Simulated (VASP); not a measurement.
A run of VASP 6.6.1 is set up as follows.

The input INCAR:

```
  PREC = Accurate
  ENCUT = 520
  EDIFF = 1E-6
  ISMEAR = -1
  SIGMA = 0.05
  LREAL = Auto
  LASPH = True
  NELM = 100
  ALGO = Fast
  ISIF = 2
  LWAVE = False
  LCHARG = False
  GGA = PS
  ISYM = 0
  NBANDS = 94
```

File KPOINTS:

```
Automatic mesh
0
Gamma
  2 2 2
  0.5 0.5 0.5
```

POSCAR

```
GeSe
1.0
   -5.6169073104     -5.6169073104      0.0000000000
    0.0000000000     -5.6169073104      5.6169073104
   -5.6169073104      0.0000000000      5.6169073104
Ge Se
8 8
Direct
    0.5000000000      0.0000000000      0.0000000000
    0.0000000000      0.0000000000      0.0000000000
    0.5000000000      0.5000000000      0.0000000000
    0.0000000000      0.5000000000      0.0000000000
    0.5000000000      0.0000000000      0.5000000000
    0.0000000000      0.0000000000      0.5000000000
    0.5000000000      0.5000000000      0.5000000000
    0.0000000000      0.5000000000      0.5000000000
    0.7500000000      0.2500000000      0.2500000000
    0.2500000000      0.2500000000      0.2500000000
    0.7500000000      0.7500000000      0.2500000000
    0.2500000000      0.7500000000      0.2500000000
    0.7500000000      0.2500000000      0.7500000000
    0.2500000000      0.2500000000      0.7500000000
    0.7500000000      0.7500000000      0.7500000000
    0.2500000000      0.7500000000      0.7500000000
```

Potentials or basis: VASP PAW PBE potentials, release 64 (Ge_d, Se).

The run is started by

```bash
$ cat potpaw_PBE.64/Ge_d/POTCAR potpaw_PBE.64/Se/POTCAR > POTCAR
$ mpirun -np 1 vasp_std > vasp.out
```

Task: Predict the band gap on the k mesh.

Result: 0.98 eV.

Task: Predict the pressure.

Result: -1.4 GPa.

Caveat: the PAW data sets were made with another functional, which shifts forces and pressure a little. A k mesh can miss the band edges.

Timing: the PBEsol single point behind this (16 atoms in its input) took 25 min on one MPI rank of AMD EPYC 7R13 (Zen 3). The host was shared, so the time is rough.
